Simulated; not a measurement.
This GaAs structure is the end of a relaxation. It was relaxed at this level from a Materials Project cell.

These are results of an electronic-structure code, DFT PBE, scalar-relativistic, plane waves, PAW, not measurements. Cutoff 420 eV, Γ-centred mesh, Gaussian smearing, no spin polarisation.

```cif
data_structure
_symmetry_space_group_name_H-M 'P 1'
_symmetry_Int_Tables_number 1
_cell_length_a 4.0492
_cell_length_b 4.0492
_cell_length_c 6.6730
_cell_angle_alpha 90.000
_cell_angle_beta 90.000
_cell_angle_gamma 120.000
_cell_volume 94.75
loop_
_atom_site_label
_atom_site_type_symbol
_atom_site_fract_x
_atom_site_fract_y
_atom_site_fract_z
_atom_site_occupancy
Ga1 Ga 0.33333 0.66667 0.99991 1
Ga2 Ga 0.66667 0.33333 0.49991 1
As1 As 0.33333 0.66667 0.37409 1
As2 As 0.66667 0.33333 0.87409 1
```

The zero of energy is the elements' standard structures at the same level; no fitted shifts are applied.

Question: What space group does it have?

Answer: P6_3mc (No. 186), the wurtzite type. Conventional cell: a = 4.049 Å, c = 6.673 Å. Around Ga lie 4 As at 2.48–2.50 Å; around As lie 4 Ga at 2.48–2.50 Å.

Question: What is its formation energy per atom?

Answer: −0.340 eV/atom. It lies below the elements, which doesn't yet make it stable against other compounds or structures.

Question: Is it a metal?

Answer: No, the gap on the 12×12×6 mesh is 0.18 eV.

The last run used a 12×12×6 mesh (in the run's order of axes) for its 4-atom cell and Gaussian smearing of 0.02 eV. Kohn–Sham gaps at this level usually fall short of measured ones. The reference form of As is held partly by dispersion forces, which this level lacks. Small gaps are read on the mesh alone, and bands can cross between its points. A structure relaxed within its symmetry needn't be a true minimum.

Wall times with 4 atoms in the input, where recorded: PBE single point, 6.2 s; PBE cell relaxation, 1.7 min. They ran on one thread of Arm Neoverse V2. Launch command: `dft run input.yaml --threads 1 --pin off --max-ram 2560MiB --backend cpu --events-out ev --progress --plain --runs-dir out`. This isn't a like-for-like benchmark. The hosts were shared with other jobs. The program was a development build.
